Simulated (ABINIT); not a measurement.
SiO2, 9 atoms in the cell. It takes space group P6_422 (No. 181, hexagonal). The conventional cell has a = 5.061 Å, b = 5.061 Å, c = 5.541 Å, α = 90.00°, β = 90.00°, γ = 120.00°. Si (site symmetry 222) has 4 O at 1.61 Å as nearest neighbours. Around O (site symmetry 2) lie 2 Si at 1.61 Å. The cell comes from a database or a generator and needn't be the stable form of this composition.

```yaml
Program: ABINIT 10.8.3 (patched build)
Task: relaxation of cell and atoms
Functional: PBEsol
Potentials_or_basis: JTH PAW PBE v2.0
Cutoff: 626 eV
k_mesh: 5 × 5 × 4
Occupations: fermi-dirac, width 0.05 eV
Spin: no spin polarisation
Cell_freedom_optcell: 2
Cutoff_smearing_ecutsm_Ha: 0.5
Optimiser_ionmov: 2
Force_stop_Ha/bohr: 5e-05
Fine-grid_cutoff: 1224.51 eV
```

Potentials or basis: JTH PAW PBE v2.0.

Launch:

```console
$ mpirun --bind-to none -np 4 abinit run.abi > log 2>&1
```

Hardware: 4 MPI ranks on Intel(R) Xeon(R) Platinum 8259CL CPU @ 2.50GHz (Skylake/Cascade Lake), on a shared host.

Problem. Estimate the wall time of this run.

Solution. It took 4.3 min on 4 MPI ranks on Intel(R) Xeon(R) Platinum 8259CL CPU @ 2.50GHz (Skylake/Cascade Lake) (shared host), peak memory 0.72 GiB a rank. Counts: scf iterations 56, mpi ranks 4, k points 15, bands 30, plane waves 5528, ion steps 5.
